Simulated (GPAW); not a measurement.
**TaRu in GPAW: convergence with plane-wave cutoff (eV)**

Crystal: TaRu.

```xyz
2
Lattice="1.6541 -2.3416 0.0000 1.6541 2.3416 0.0000 0.0000 0.0000 4.1624" Properties=species:S:1:pos:R:3 pbc="T T T"
Ta    1.6541    0.0000    2.0812
Ru    0.0000    0.0000    0.0000
```

The cell comes from a database or a generator and needn't be the stable form of this composition.

| Item | Value |
| --- | --- |
| Program | GPAW 26.7.0 |
| Task | convergence study |
| Functional | RPBE |
| Potentials or basis | the program's PAW data sets (release 1.2.1) made for this functional |
| Cutoff | 200 eV |
| Basis | pw |
| k mesh | 6 × 6 × 4 |
| Occupations | fermi-dirac, width 0.05 eV |
| Spin | no spin polarisation |

These are the settings of the first run; the series varies plane-wave cutoff (eV), with any setting tied to it.

Hardware: 1 thread of Intel(R) Xeon(R) Platinum 8375C CPU @ 2.90GHz (Ice Lake), on a shared host.

| plane-wave cutoff (eV) | energy less the tightest run, at zero smearing (meV/atom) | pressure (GPa) | SCF cycles | CPU time (s) | peak memory (GiB) |
| --- | --- | --- | --- | --- | --- |
| 200 | 632.94 | -2.47 | 11 | 7.6 | 0.13 |
| 250 | 408.88 | -3.26 | 11 | 8.6 | 0.13 |
| 300 | 227.86 | -2.12 | 10 | 9.7 | 0.14 |
| 350 | 108.58 | 0.08 | 11 | 11 | 0.14 |
| 400 | 47.94 | 1.93 | 11 | 11 | 0.15 |
| 500 | 9.03 | 3.52 | 11 | 14 | 0.15 |
| 600 | 1.77 | 3.88 | 11 | 21 | 0.17 |
| 800 | 0.07 | 3.98 | 11 | 24 | 0.19 |
| 1000 | 0.00 | 3.99 | 11 | 35 | 0.21 |

Against the tightest run, the energy stays within 1 meV/atom from 800 on; the pressure stays within 0.1 GPa from 800 on. The tightest run that finished is the yardstick and may itself not be fully converged.

Caveat, for the tightest run too: the k mesh is coarse (spacing up to 0.39 Å⁻¹), so the values aren't converged. The run has no spin-orbit coupling, so splittings on Ta are missing.
